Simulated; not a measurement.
Bulk crystal (InSb) after relaxation:

```
In Sb
1.0
     0.00000    3.31742    3.31742
     3.31742    0.00000    3.31742
     3.31742    3.31742    0.00000
In Sb
1 1
Direct
  0.00000 0.00000 0.00000
  0.75000 0.75000 0.75000
```

Miller indices refer to the conventional cell of F-43m (No. 216), a = 6.635 Å, b = 6.635 Å, c = 6.635 Å, α = 90.00°, β = 90.00°, γ = 90.00°.

The (100) slab of 7 planes, 10.0 Å thick with 15 Å of vacuum as cut; outer planes In (top) and In (bottom).

These are results of an electronic-structure code, DFT PBE, scalar-relativistic, plane waves, PAW, not measurements. Cutoff 420 eV; k points 8×8×1 on the computed 7-atom cell (Γ-centred); Gaussian smearing, width 0.10 eV; no spin polarisation. A dipole correction removes the field between periodic images along c.

The slab isn't stoichiometric (In4Sb3), so its surface energy depends on the chemical potentials; it is given with the excess atoms taken from the element's standard state, a limit at which the compound may itself be unstable, so the figure can be too low.

Results for the relaxed slab:

```json
{
  "Surface energy with the excess atoms taken from the elements": "0.76 J/m²",
  "Work function": "4.22 eV"
}
```

Relaxation lowers the energy by 0.034 J/m² a face; the largest move is 0.163 Å.

| plane (bottom to top) | atoms | spacing to next, bulk (Å) | relaxed (Å) | change (%) |
| --- | --- | --- | --- | --- |
| 1 | In | 1.659 | 1.828 | +10.2 |
| 2 | Sb | 1.659 | 1.649 | -0.6 |
| 3 | In | 1.659 | 1.662 | +0.2 |
| 4 | Sb | 1.659 | 1.662 | +0.2 |
| 5 | In | 1.659 | 1.649 | -0.6 |
| 6 | Sb | 1.659 | 1.828 | +10.2 |
| 7 | In |  |  |  |

Spin-orbit coupling is left out, which matters for the bands of heavy elements.

Cost: 6 of the runs behind this needed 12 s to 3 min of wall time each (median 39 s), on one thread of Arm Neoverse V1 or Intel Xeon 6975P-C (Granite Rapids), where recorded. Among them: PBE single point (2 runs, 2 to 7 atoms), 12 to 46 s each; PBE cell relaxation (2 atoms), 53 s; PBE relaxation (7 atoms), 3 min. This isn't a like-for-like benchmark. Some hosts were shared, and the program was a development build.
